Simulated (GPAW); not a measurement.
# LiO (Pm-3m) in GPAW: single point with PBE

Aim: the single point of LiO with PBE.

Program: GPAW 26.7.0. These are calculated values, not measurements. Logs are shortened: lines on timing, memory, paths and dates and some standing lists are left out, and cuts for length are marked. The log counts tension as positive stress, the text compression.

## 1. The crystal as given

The structure is cubic, space group Pm-3m (No. 221). Conventional cell: a = 2.538 Å, b = 2.538 Å, c = 2.538 Å, α = 90.00°, β = 90.00°, γ = 90.00°. O (site symmetry m-3m) has 8 Li at 2.20 Å as nearest neighbours. Li (site symmetry m-3m) is surrounded by 8 O at 2.20 Å.

The cell comes from a database or a generator and needn't be the stable form of this composition.

## 2. Single point, PBE

The input, run.py:

```python
from ase.dft.bandgap import bandgap
from ase.io import read, write
from ase.units import GPa
from gpaw import GPAW, PW

atoms = read('LiO.xyz')

calc = GPAW(mode=PW(600),
            xc='PBE',
            kpts={'size': (8, 8, 8), 'gamma': True},
            occupations={'name': 'fermi-dirac', 'width': 0.05},
            nbands=11,
            maxiter=120,
            txt='gpaw.txt')
atoms.calc = calc
energy = atoms.get_potential_energy()
forces = atoms.get_forces()
stress = atoms.get_stress()
calc.write('gs.gpw')
write('result.traj', atoms)
print(f'Energy: {energy:.6f} eV')
print('Forces (eV/A):')
print(forces.round(4))
print('Stress (GPa):', (stress / GPa).round(3))
print('Fermi level:', round(calc.get_fermi_level(), 4), 'eV')
print(f'Gap: {bandgap(calc)[0]:.4f} eV, direct: {bandgap(calc, direct=True)[0]:.4f} eV')
```

The input, LiO.xyz:

```xyz
2
Lattice="2.5381210000 0.0000000000 0.0000000000 0.0000000000 2.5381210000 0.0000000000 0.0000000000 0.0000000000 2.5381210000" Properties=species:S:1:pos:R:3 pbc="T T T"
O      0.0000000000      0.0000000000      0.0000000000
Li     1.2690605000      1.2690605000      1.2690605000
```

Potentials or basis: GPAW PAW data sets (gpaw-data 1.2.1), pw.

Command:

```console
$ OMP_NUM_THREADS=1 python run.py
```

gpaw.txt:

```text
__  _  _
 | _ |_)|_||  |
 |__||  | ||/\| - 26.7.0

Input parameters:
  mode=PW(ecut=600.0),
  kpts=MonkhorstPack(size=(8, 8, 8), gamma=True),
  maxiter=120,
  nbands=11,
  occupations=Occupations(name='fermi-dirac', width=0.05),
  xc=XC(name='PBE')

Diagonalizing LCAO Hamiltonian
Converting LCAO to pw mode
   .-----.
  /|     |
 * |     |
 | .-Li--.
 |/     /
 O-----*

Atoms  # Å, Bohr magnetons
|   | symbol |        x |        y |        z |    initial magnetic moments |
|---|--------|----------|----------|----------|-----------------------------|
| 0 |      O | 0.000000 | 0.000000 | 0.000000 | ( 0.0000,  0.0000,  0.0000) |
| 1 |     Li | 1.269060 | 1.269060 | 1.269060 | ( 0.0000,  0.0000,  0.0000) |

Unit cell  # Å
| periodic |        x |        y |        z |  lengths |    angles |
|----------|----------|----------|----------|----------|-----------|
|      yes | 2.538121 | 0.000000 | 0.000000 | 2.538121 | 90.000000 |
|      yes | 0.000000 | 2.538121 | 0.000000 | 2.538121 | 90.000000 |
|      yes | 0.000000 | 0.000000 | 2.538121 | 2.538121 | 90.000000 |

Number of symmetries: 48
Symmetry operations  # r_c * U_cc + t_c -> r_c
|    | kind |            matrix            |
|----|------|------------------------------|
|  0 |  E   |  1, 0, 0,  0, 1, 0,  0, 0, 1 |
|  1 |  σ   |  1, 0, 0,  0, 1, 0,  0, 0,-1 |
|  2 |  σ   |  1, 0, 0,  0, 0, 1,  0, 1, 0 |
|  3 |  C4  |  1, 0, 0,  0, 0, 1,  0,-1, 0 |
|  4 |  C4  |  1, 0, 0,  0, 0,-1,  0, 1, 0 |
|  5 |  σ   |  1, 0, 0,  0, 0,-1,  0,-1, 0 |
|  6 |  σ   |  1, 0, 0,  0,-1, 0,  0, 0, 1 |
|  7 |  C2  |  1, 0, 0,  0,-1, 0,  0, 0,-1 |
|  8 |  σ   |  0, 1, 0,  1, 0, 0,  0, 0, 1 |
|  9 |  C2  |  0, 1, 0,  1, 0, 0,  0, 0,-1 |
| 10 |  C3  |  0, 1, 0,  0, 0, 1,  1, 0, 0 |
| 11 |  S6  |  0, 1, 0,  0, 0, 1, -1, 0, 0 |
| 12 |  S6  |  0, 1, 0,  0, 0,-1,  1, 0, 0 |
| 13 |  C3  |  0, 1, 0,  0, 0,-1, -1, 0, 0 |
| 14 |  C4  |  0, 1, 0, -1, 0, 0,  0, 0, 1 |
| 15 |  S4  |  0, 1, 0, -1, 0, 0,  0, 0,-1 |
| 16 |  C3  |  0, 0, 1,  1, 0, 0,  0, 1, 0 |
| 17 |  S6  |  0, 0, 1,  1, 0, 0,  0,-1, 0 |
| 18 |  σ   |  0, 0, 1,  0, 1, 0,  1, 0, 0 |
| 19 |  C4  |  0, 0, 1,  0, 1, 0, -1, 0, 0 |
| 20 |  C2  |  0, 0, 1,  0,-1, 0,  1, 0, 0 |
| 21 |  S4  |  0, 0, 1,  0,-1, 0, -1, 0, 0 |
| 22 |  S6  |  0, 0, 1, -1, 0, 0,  0, 1, 0 |
| 23 |  C3  |  0, 0, 1, -1, 0, 0,  0,-1, 0 |
| 24 |  S6  |  0, 0,-1,  1, 0, 0,  0, 1, 0 |
| 25 |  C3  |  0, 0,-1,  1, 0, 0,  0,-1, 0 |
| 26 |  C4  |  0, 0,-1,  0, 1, 0,  1, 0, 0 |
| 27 |  σ   |  0, 0,-1,  0, 1, 0, -1, 0, 0 |
| 28 |  S4  |  0, 0,-1,  0,-1, 0,  1, 0, 0 |
| 29 |  C2  |  0, 0,-1,  0,-1, 0, -1, 0, 0 |
| 30 |  C3  |  0, 0,-1, -1, 0, 0,  0, 1, 0 |
| 31 |  S6  |  0, 0,-1, -1, 0, 0,  0,-1, 0 |
| 32 |  C4  |  0,-1, 0,  1, 0, 0,  0, 0, 1 |
| 33 |  S4  |  0,-1, 0,  1, 0, 0,  0, 0,-1 |
| 34 |  S6  |  0,-1, 0,  0, 0, 1,  1, 0, 0 |
| 35 |  C3  |  0,-1, 0,  0, 0, 1, -1, 0, 0 |
| 36 |  C3  |  0,-1, 0,  0, 0,-1,  1, 0, 0 |
| 37 |  S6  |  0,-1, 0,  0, 0,-1, -1, 0, 0 |
| 38 |  σ   |  0,-1, 0, -1, 0, 0,  0, 0, 1 |
| 39 |  C2  |  0,-1, 0, -1, 0, 0,  0, 0,-1 |
| 40 |  σ   | -1, 0, 0,  0, 1, 0,  0, 0, 1 |
| 41 |  C2  | -1, 0, 0,  0, 1, 0,  0, 0,-1 |
| 42 |  C2  | -1, 0, 0,  0, 0, 1,  0, 1, 0 |
| 43 |  S4  | -1, 0, 0,  0, 0, 1,  0,-1, 0 |
| 44 |  S4  | -1, 0, 0,  0, 0,-1,  0, 1, 0 |
| 45 |  C2  | -1, 0, 0,  0, 0,-1,  0,-1, 0 |
| 46 |  C2  | -1, 0, 0,  0,-1, 0,  0, 0, 1 |
| 47 |  i   | -1, 0, 0,  0,-1, 0,  0, 0,-1 |

BZ-sampling:
  Number of BZ points: 512
  Number of IBZ points: 35

  Monkhorst-Pack size: [8, 8, 8]
  Monkhorst-Pack shift: [0.0625, 0.0625, 0.0625]

K-points  # in reciprocal-cell coordinates
|     |                                coordinates |     weight |
|-----|--------------------------------------------|------------|
|   0 | (  0.00000000,   0.00000000,   0.00000000) | 0.00195312 |
|   1 | (  0.12500000,   0.00000000,   0.00000000) | 0.01171875 |
|   2 | (  0.12500000,   0.12500000,   0.00000000) | 0.02343750 |
|   3 | (  0.12500000,   0.12500000,   0.12500000) | 0.01562500 |
|   4 | (  0.25000000,   0.00000000,   0.00000000) | 0.01171875 |
|   5 | (  0.25000000,   0.12500000,   0.00000000) | 0.04687500 |
|   6 | (  0.25000000,   0.12500000,   0.12500000) | 0.04687500 |
|   7 | (  0.25000000,   0.25000000,   0.00000000) | 0.02343750 |
|   8 | (  0.25000000,   0.25000000,   0.12500000) | 0.04687500 |
|   9 | (  0.25000000,   0.25000000,   0.25000000) | 0.01562500 |
| ... |                                            |            |
|  34 | (  0.50000000,   0.50000000,   0.50000000) | 0.00195312 |

Plane wave coefficients: 556
Cutoff: 600.0 eV

Spin-components: 1 (collinear spins)
Bands:           11
Projectors:      8
Spin-degeneracy: 2
Datatype:        complex128

Parallelization:
  kpt:    1
  domain: 1
  band:   1

Density:
  Valence electrons: 7.0
  Components: 1
  Grid points: [15 15 15]
  Charge: 0.0  # |e|

Potential:
  Grid points: [15 15 15]

species:
  O:
    name:    Oxygen
    Z:       8.0
    valence: 6
    core:    2
    charge:  0.0  # [|e|]
    compensation charges:
      type: gauss
      rc: 0.21  # [Å]
      lmax: 2
    cutoffs:
      filter: 1.17  # [Å]
      core: 0.83  # [Å]
    projectors
    | kind |    occ | energy [eV] | rcut [Å] |
    |------|--------|-------------|----------|
    |   2s |  2.000 |     -23.961 |    0.688 |
    |   2p |  4.000 |      -9.029 |    0.598 |
    |    s |        |       3.251 |    0.688 |
    |    p |        |      18.182 |    0.598 |
    |    d |        |       0.000 |    0.619 |

    Using partial waves for O as LCAO basis

  Li:
    name:    Lithium
    Z:       3.0
    valence: 1
    core:    2
    charge:  0.0  # [|e|]
    compensation charges:
      type: gauss
      rc: 0.33  # [Å]
      lmax: 2
    cutoffs:
      filter: 1.91  # [Å]
      core: 2.55  # [Å]
    projectors
    | kind |    occ | energy [eV] | rcut [Å] |
    |------|--------|-------------|----------|
    |   2s |  1.000 |      -2.874 |    1.058 |
    |   2p |  0.000 |      -1.090 |    1.058 |
    |    s |        |      24.337 |    1.058 |

    Using partial waves for Li as LCAO basis

Reference energy: -2243.640121  # eV

eigensolver:
  PPCG
  Converge bands: occupied
  niter=2

density mixing:
  MSR1-Mixer
  Pratt-step length: 0.05
  Maximum mixing coefficient: 0.75
  Old densities: 10
  SVD Regularization: 0.005
  Good broyden scale: 1.0
  Trust region scale: 1.0
  Backstep threshold: 4.0
  History deletion threshold: 6.0
  Fourier metric: weight=20.0, sigma=0.015

occupation numbers:
  Fermi-Dirac:
    width: 0.0500  # eV

poisson solver:
  ecut: 4800.0  # eV

xc functional:
  name: PBE with 2 nearest neighbor stencil

convergence criteria:
- Maximum [total energy] change in last 3 cyles: 0.0005 eV / valence electron
- Maximum integral of absolute [dens]ity change: 0.0001 electrons / valence electron
- Maximum integral of absolute [eigenst]ate change: 4e-08 eV^2 / valence electron
maximum number of iterations: 120

SCF iterations
|iter     | |      energy | eigst |  dens |
|---------|-|-------------|-------|-------|
|iter:   1| |   -8.947600 | -0.23 |       |
|iter:   2| |   -8.935202 | -3.19 | -1.27 |
|iter:   3| |   -8.892122 | -2.70 | -1.31 |
|iter:   4| |   -8.894096 | -4.14 | -1.74 |
|iter:   5| |   -8.894776c| -4.26 | -2.14 |
|iter:   6| |   -8.894776c| -7.08 | -3.35 |
|iter:   7| |   -8.894776c| -7.49c| -3.73 |
|iter:   8| |   -8.894776c| -8.47c| -5.06c|

Converged in 8 steps
Energy contributions relative to reference atoms: (reference = -2243.640121)

Energy contributions:
  Kinetic:           8.260882
  Coulomb:          -8.575157
  Zero:              0.154628
  External:          0.000000
  Xc:               -8.727278
  Entropy:          -0.015703
  Spinorbit:         0.000000
  ----------------------------
  Free energy:      -8.902628
  Extrapolated:     -8.894776

dipole moment: (-7.161552, -7.161552, -7.161552)  # |e|*Ang

Fermi level: 1.944
Eigenvalues  # (at kpt = [0.000, 0.000, 0.000])
| band index |      eig [eV] | occ [0-2] |
|------------|---------------|-----------|
|          0 |       -15.625 |     2.000 |
|          1 |         1.797 |     1.900 |
|          2 |         1.797 |     1.900 |
|          3 |         1.797 |     1.900 |
|          4 |        10.649 |     0.000 |
|          5 |        19.260 |     0.000 |
|          6 |        19.260 |     0.000 |
|          7 |        22.834 |     0.000 |
|          8 |        22.834 |     0.000 |
|          9 |        22.834 |     0.000 |
|         10 |        39.140 |     0.000 |

No gap
No difference between direct/indirect transitions

Forces  # eV/Ang
|       x |       y |       z |
|---------|---------|---------|
| 0.00000 | 0.00000 | 0.00000 |  # O    0
| 0.00000 | 0.00000 | 0.00000 |  # Li   1

Stress tensor  # eV/Ang^3
|        x |        y |        z |
|----------|----------|----------|
| 0.052722 | 0.000000 | 0.000000 |
| 0.000000 | 0.052722 | 0.000000 |
| 0.000000 | 0.000000 | 0.052722 |

# Writing to gs.gpw (mode='')
```

stdout:

```text
Energy: -8.894776 eV
Forces (eV/A):
[[0. 0. 0.]
 [0. 0. 0.]]
Stress (GPa): [8.447 8.447 8.447 0.    0.    0.   ]
Fermi level: 1.944 eV
Gap: 0.0000 eV, direct: 0.0000 eV
```

Wall time 5 s (1 thread of Arm Neoverse V1, shared host); peak memory 0.12 GiB.

What came out:

```yaml
Free_energy: -8.9026 eV
Pressure: -8.4 GPa
Band_gap_on_the_k_mesh: none (metal or under the smearing width)
```

Caveat: the cutoff is short for stress and forces, so pressures can be off by a GPa or more; an odd number of electrons without spin polarisation forces a metal; a magnetic or distorted state may lie lower.
